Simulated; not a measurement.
SiO2:

```
Si O
1.0
     4.23317    0.00000    0.00000
     0.00000    4.23317    0.00000
     0.00000    0.00000    2.69349
Si O
2 4
Direct
  0.00000 0.00000 0.00000
  0.50000 0.50000 0.50000
  0.80684 0.19316 0.50000
  0.30684 0.30684 0.00000
  0.19316 0.80684 0.50000
  0.69316 0.69316 0.00000
```

The cell comes from a database or a generator and needn't be the stable form of this composition.

Base run:

* Program: an electronic-structure code
* Functional: LDA
* Potentials or basis: all-electron LAPW, scalar-relativistic
* Cutoff: 413 eV
* Density cutoff: 1651 eV
* Basis error allowed: 0.002 eV/atom
* k mesh: 6 × 6 × 10
* Occupations: fermi-dirac, width 0.05 eV
* Spin: no spin polarisation

Its results: band gap on the k mesh 5.02 eV, direct; pressure -13.9 GPa; largest force 0.137 eV/Å.

Problem. The run is repeated on the same cell with these changes: functional from LDA to PBEsol. What comes out?

Solution. Band gap on the k mesh 5.00 eV, direct; pressure -6.7 GPa; largest force 0.045 eV/Å.

PBEsol binds less tightly than LDA, so the same cell stands under more pressure.

Not every run made on this cell is shown here.

Wall times with 6 atoms in the input: LDA band structure, 14 s; PBEsol band structure, 18 s. They ran on 4 threads of AMD EPYC 7R43 (Zen 3). Each time covers all that its run computed. The hosts were shared, so the times are rough. The program was a development build.
